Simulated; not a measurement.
PdPt:

```
CELL_PARAMETERS angstrom
1.38340 0.79871 4.56037
-1.38340 0.79871 4.56037
0.00000 -1.59741 4.56037
ATOMIC_POSITIONS crystal
Pt 0.50000 0.50000 0.50000
Pd 0.00000 0.00000 0.00000
```

The cell comes from a database or a generator and needn't be the stable form of this composition.

| Property | Result |
| --- | --- |
| Program | unnamed code |
| Task | relaxation of cell and atoms |
| Functional | PBEsol |
| Potentials or basis | all-electron LAPW, scalar-relativistic |
| Basis error allowed | 0.001 eV/atom |
| k mesh | 11 × 11 × 11 |
| Occupations | fermi-dirac, width 0.05 eV |
| Spin | no spin polarisation |

At the start: volume 15.12 Å³/atom.

**Question.** How do energy, volume and symmetry change on relaxing?

**Answer.** Over 5 steps the energy falls by 7.6 meV/atom and the volume is 14.74 Å³/atom (-2.5 %); space group R-3m (No. 166, to 0.05 Å).

The path:
```tsv
step	energy change (eV)	largest force (eV/Å)	volume (Å³)
1	0.0000	0.0000	30.23
2	-0.0150	0.0000	29.53
3	-0.0152	0.0000	29.46
4	-0.0152	0.0000	29.47
5	-0.0152	0.0000	29.47
```

Final structure:
```
Pt Pd
1.0
     1.37633    0.79462    4.49180
    -1.37633    0.79462    4.49180
     0.00000   -1.58924    4.49180
Pt Pd
1 1
Direct
  0.50000 0.50000 0.50000
  0.00000 0.00000 0.00000
```

The PBEsol cell relaxation behind this (2 atoms in its input) took 3 min of wall time on one thread of AMD EPYC 7R13 (Zen 3), with a peak memory of 0.78 GiB. Launch command: `dft run input.yaml --threads 1 --pin off --max-ram 3072MiB --backend cpu --events-out ev --progress --plain --runs-dir out`. The host was shared with other jobs. The program was a development build.
